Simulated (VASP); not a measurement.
**Ti3AlN: equation of state with PBE**

Crystal: Ti3AlN.

```xyz
5
Lattice="4.1170 0.0000 0.0000 0.0000 4.1170 0.0000 0.0000 0.0000 4.1170" Properties=species:S:1:pos:R:3 pbc="T T T"
Ti    0.0000    2.0585    2.0585
Ti    2.0585    2.0585    0.0000
Ti    2.0585    0.0000    2.0585
Al    0.0000    0.0000    0.0000
N     2.0585    2.0585    2.0585
```

The cell comes from a database or a generator and needn't be the stable form of this composition.

```
Program                : VASP 6.6.1
Task                   : equation of state
Functional             : PBE
Potentials or basis    : VASP PAW PBE potentials, release 64 (Ti_sv, Al, N)
Cutoff                 : 520 eV
k mesh                 : 7 × 7 × 7
Occupations            : fermi-dirac, width 0.05 eV
Spin                   : no spin polarisation
Further INCAR settings : ALGO = Normal; EDIFF = 1e-07; NBANDS = 30
```

```yaml
Equilibrium_volume: 14.08 Å³/atom
Bulk_modulus: 161 GPa
Pressure_derivative_of_the_bulk_modulus: 4.1
```

Energy against volume, from the lowest point:
```csv
volume (Å³/atom),energy (meV/atom)
13.119,36.26
13.398,17.28
13.677,5.43
13.956,0.00
14.236,0.39
14.515,6.02
14.794,16.39
```

All runs of the series together: 5.4 min on 1 thread of Intel(R) Xeon(R) Platinum 8488C (Sapphire Rapids), with other jobs on the host.
